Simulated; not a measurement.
Input for the program (plane-wave DFT, PAW):

```yaml
crystal:
  lattice:
    - [4.9165578074, 0.0, 0.0]
    - [-2.4582789037, 4.2578639604, 0.0]
    - [0.0, 0.0, 5.4316252501]
  atoms:
    - { symbol: Si, position: [0.0, 0.46879823, 0.33333333] }
    - { symbol: Si, position: [0.53120177, 0.53120177, 0.0] }
    - { symbol: Si, position: [0.46879823, 0.0, 0.66666667] }
    - { symbol: O, position: [0.14453836, 0.73143979, 0.5478196] }
    - { symbol: O, position: [0.58690143, 0.85546164, 0.88115293] }
    - { symbol: O, position: [0.26856021, 0.41309857, 0.21448627] }
    - { symbol: O, position: [0.41309857, 0.26856021, 0.78551373] }
    - { symbol: O, position: [0.85546164, 0.58690143, 0.11884707] }
    - { symbol: O, position: [0.73143979, 0.14453836, 0.4521804] }
basis:
  ecutwfc: 500
kpoints:
  mp_grid: { grid: [6, 6, 4] }
hamiltonian:
  xc: r2scan
scf:
  occupations: { method: gaussian, width: 0.02 }
output:
  forces: true
  stress: true
  eigenvalues: true
  populations: true
```

Run as
```bash
dft run input.yaml --threads 2 --pin off --max-ram 5120MiB --backend cpu --events-out ev --progress --plain --runs-dir out
```

The calculation used DFT r2SCAN, scalar-relativistic, plane waves, PAW.

Part of what the program printed, abridged (iterations and final results):

```
SCF iter   1: F=—  HF=-5340.038815 eV  |F-HF|=—  |Δ(HF+E_count)|=         —  Δρ=7.01e-3  dr2=5.66e-2  dr2_τ=7.88e-1  ethr=1.77e-3  ⟨swp⟩=7.2  Hψ=4215  notcnv=0  defer=7
SCF iter   2: F=—  HF=-5340.292314 eV  |F-HF|=—  |Δ(HF+E_count)|=   2.53e-1  Δρ=4.69e-3  dr2=1.75e-2  dr2_τ=1.26e-3  ethr=1.18e-4  ⟨swp⟩=3.2  Hψ=1860  notcnv=0  defer=68
SCF iter   3: F=—  HF=-5340.289590 eV  |F-HF|=—  |Δ(HF+E_count)|=   2.72e-3  Δρ=6.22e-4  dr2=3.17e-4  dr2_τ=1.65e-4  ethr=3.65e-5  ⟨swp⟩=2.0  Hψ=1304  notcnv=0  defer=68
SCF iter   4: F=—  HF=-5340.289629 eV  |F-HF|=—  |Δ(HF+E_count)|=   3.85e-5  Δρ=2.43e-4  dr2=3.50e-5  dr2_τ=2.73e-6  ethr=6.61e-7  ⟨swp⟩=2.0  Hψ=1300  notcnv=0  defer=68
SCF iter   5: F=—  HF=-5340.289631 eV  |F-HF|=—  |Δ(HF+E_count)|=   2.38e-6  Δρ=1.01e-4  dr2=1.05e-5  dr2_τ=5.63e-7  ethr=7.29e-8  ⟨swp⟩=2.0  Hψ=1288  notcnv=0  defer=68
SCF iter   6: F=—  HF=-5340.289631 eV  |F-HF|=—  |Δ(HF+E_count)|=   4.67e-7  Δρ=5.54e-5  dr2=3.19e-6  dr2_τ=5.57e-8  ethr=2.19e-8  ⟨swp⟩=2.0  Hψ=1067  notcnv=0  defer=68
SCF iter   7: F=-5340.289631 eV  HF=-5340.289632 eV  |F-HF|=1.40e-8  |Δ(HF+E_count)|=   2.32e-8  Δρ=9.38e-6  dr2=8.48e-8  dr2_τ=2.61e-9  ethr=2.08e-10  ⟨swp⟩=10.8  Hψ=4501  notcnv=0
SCF 1 converged in 7 iterations: F = -5340.289631 eV  dr2 = 8.48e-8
SCF converged after 7 iterations
Free energy (F): -5340.289631 eV
Harris-Foulkes:  -5340.289632 eV  (|F-HF|=1.40e-8)
Internal energy: -5340.289631 eV  (E = F + TS)
E sigma→0 (E₀):  -5340.289631 eV
Fermi energy:    5.328438 eV
--- Per-component energies (eV) ---
  E_band       = -242.509252
  E_kinetic    = 1215.505451
  E_local      = -2957.748503  (includes V_loc(G=0)·N_el)
  E_nonlocal   = 353.954159
  E_hartree    = 1064.572699
  E_xc         = -600.444938
  E_vxc        = -794.698039  (∫ρ·V_xc dr)
  E_paw        = -2525.616887  (= ΣΔE_a)
  E_vpaw       = -238.565381  (= ΣTr[D̂ρ^β])
  E_aug_tail   = 0.006487  (compensation charges beyond the density's cutoff)
  E_vtau       = 49.899140  (kinetic-family band-sum trace: ∫τ·v_τ [+ j·A + Jᵃ·Aᵃ] dr)
  E_ewald      = -1890.097155
  E_core_change = -0.420944  (= ΣΔE_core)
  E_smearing   =  0.000000  (= −TS)
--- Forces (eV/Å), atoms counted from 1 ---
  atom   1  Si    -0.01702350     0.02948557     0.00000000
  atom   2  Si    -0.01702350    -0.02948557     0.00000000
  atom   3  Si     0.03404701     0.00000000     0.00000000
  atom   4  O     -0.00565796    -0.00101925     0.01791706
  atom   5  O      0.00194628     0.00540956     0.01791706
  atom   6  O      0.00371168    -0.00439031     0.01791706
  atom   7  O     -0.00565796     0.00101925    -0.01791706
  atom   8  O      0.00371168     0.00439031    -0.01791706
  atom   9  O      0.00194628    -0.00540956    -0.01791706
--- Stress (GPa, compression-positive) ---
        0.167226       0.000000       0.000000
        0.000000       0.167226       0.000000
        0.000000       0.000000      -0.120607
  P = ⅓ Tr σ = 0.0713 GPa (0.713 kbar)
--- Band table (eV; the first three rows and the last of 24) ---
  k-point 0: bands = ["-18.3363", "-16.8386", "-16.8386", "-16.2045", "-16.1820", "-16.1820", "-6.2620", "-6.2620", "-3.4430", "-3.4067", "-3.2279", "-3.2279", "-0.9360", "-0.9360", "-0.7013", "-0.4436", "0.5395", "0.5395", "0.5649", "1.0080", "1.0080", "1.3422", "1.7263", "1.7263", "8.6286", "12.1293", "12.1293", "12.6144", "12.6144", "13.9471", "14.6057", "15.2298", "15.6310"]
  k-point 1: bands = ["-18.2157", "-17.3797", "-16.4035", "-16.2041", "-16.1951", "-16.1670", "-7.0459", "-5.2310", "-3.6717", "-3.5167", "-3.4752", "-2.8456", "-1.0012", "-0.7141", "-0.6198", "-0.2521", "0.2630", "0.4181", "0.5267", "0.5271", "0.9528", "1.4934", "1.8044", "1.9342", "9.2363", "11.9533", "12.0124", "12.0677", "13.1210", "13.7362", "14.1956", "15.1396", "15.1862"]
  k-point 2: bands = ["-17.8753", "-17.8753", "-16.2335", "-16.2018", "-16.2018", "-16.1602", "-7.3395", "-4.2742", "-4.2742", "-3.5994", "-3.5994", "-2.6391", "-0.7097", "-0.7097", "-0.6479", "0.0021", "0.0021", "0.1964", "0.1964", "0.5050", "0.8236", "1.8108", "1.8108", "1.9354", "10.6266", "10.6266", "11.7869", "12.6530", "12.6530", "13.5361", "14.5838", "14.5838", "14.7610"]
  k-point 23: bands = ["-17.7563", "-17.1309", "-17.1309", "-16.2943", "-16.2399", "-16.2399", "-5.7153", "-5.7153", "-4.5695", "-3.1296", "-3.1296", "-2.9868", "-1.2711", "-0.8027", "-0.8027", "0.0558", "0.0558", "0.0759", "1.0512", "1.0857", "1.0857", "1.2597", "1.4510", "1.4510", "11.9563", "12.5501", "12.5501", "12.9400", "12.9400", "12.9618", "13.8774", "13.8774", "14.6956"]
--- Löwdin populations: 9 sites ---
  site symbol q [e]
     0     Si      2.1368
     1     Si      2.1368
     2     Si      2.1368
     3      O      6.8238
     4      O      6.8238
     5      O      6.8238
     6      O      6.8238
     7      O      6.8238
     8      O      6.8238
  spilling = 0.013473 (of n_electrons = 48.000000)
```

The run converged.

It took 8.9 s on 2 threads of Intel(R) Xeon(R) Platinum 8488C (Sapphire Rapids), on a shared host, peak memory 0.6 GiB.